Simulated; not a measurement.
Runs of the program on MnO. It takes space group Fm-3m (No. 225, cubic). Conventional cell: a = 4.448 Å, b = 4.448 Å, c = 4.448 Å, α = 90.00°, β = 90.00°, γ = 90.00°. Mn (site symmetry m-3m) is surrounded by 6 O at 2.22 Å. Around O (site symmetry m-3m) lie 6 Mn at 2.22 Å. The cell is a database's computed one.

| level | spin | k mesh | cutoff (eV) | share of exact exchange | mesh quality | gap on the mesh (eV) | pressure (GPa) | moment (μB) |
| --- | --- | --- | --- | --- | --- | --- | --- | --- |
| r2SCAN0 | collinear, ferromagnetic start | 6 × 6 × 6 | 500 | 0.25 | not flagged | 2.49 | (a) | 5.00 |
| r2SCAN0 form with a typed share of exact exchange | collinear, ferromagnetic start | 6 × 6 × 6 | 500 | 0.15 | not flagged | 1.44 | -0.8 | 5.00 |
| PBE | off | 10 × 10 × 10 | 420 | - | not flagged | none | -33.9 | - |
| r2SCAN0 form with a typed share of exact exchange | collinear, ferromagnetic start | 6 × 6 × 6 | 500 | 0.1 | not flagged | (b) | -0.4 | 5.00 |
| PBE | collinear, random start | 10 × 10 × 10 | 420 | - | not flagged | none | 0.1 | 4.79 |
| r2SCAN0 form with a typed share of exact exchange | collinear, ferromagnetic start | 6 × 6 × 6 | 500 | 0 | coarse | none | 0.2 | 4.99 |
| r2SCAN0 form with a typed share of exact exchange | collinear, ferromagnetic start | 6 × 6 × 6 | 500 | 0.5 | not flagged | (c) | -3.2 | 5.00 |
| r2SCAN0 form with a typed share of exact exchange | collinear, ferromagnetic start | 6 × 6 × 6 | 500 | 0.35 | not flagged | 3.54 | -2.2 | 5.00 |
| PBE | collinear, ferromagnetic start | 10 × 10 × 10 | 420 | - | not flagged | none | 0.1 | 4.79 |

Alike in all rows: task single point; potentials or basis built-in PAW; cell as given; smearing fermi-dirac 0.05 eV.

Q: Estimate the missing entries.

A: (a) -1.5; (b) 0.92; (c) 5.13.

Caveats: some runs use coarse meshes; a cell with one magnetic atom can't hold antiferromagnetic order, which such compounds often take (some runs); the magnetic or orbital state may not be the lowest (some runs); the PAW data sets come from PBE, with cores solved anew for the run's functional, which leaves a small shift of forces and pressure (some runs); the thresholds are loose for stress (some runs); semilocal functionals often make such compounds metallic where correlation or magnetic order opens a gap, which also shifts bond lengths (some runs); the pressure on the cell as given is tens of GPa (some runs); an odd number of electrons without spin polarisation forces a metal (some runs).

A k mesh can miss the band edges.

A gap of «none» marks a metal or a gap under the smearing width.

Cost: 9 timed runs behind this (inputs of 2 atoms) took 0.82 to 36 s of wall time each (median 29 s), on 2 threads of Arm Neoverse V1. For example: PBE single point (3 runs), 0.82 to 2.9 s each; r2SCAN0 single point, 31 s. Launch command: `dft run input.yaml --threads 2 --pin off --max-ram 5632MiB --backend cpu --events-out ev --progress --plain --runs-dir out`. This isn't a like-for-like benchmark. The hosts were shared, and the program was a development build.
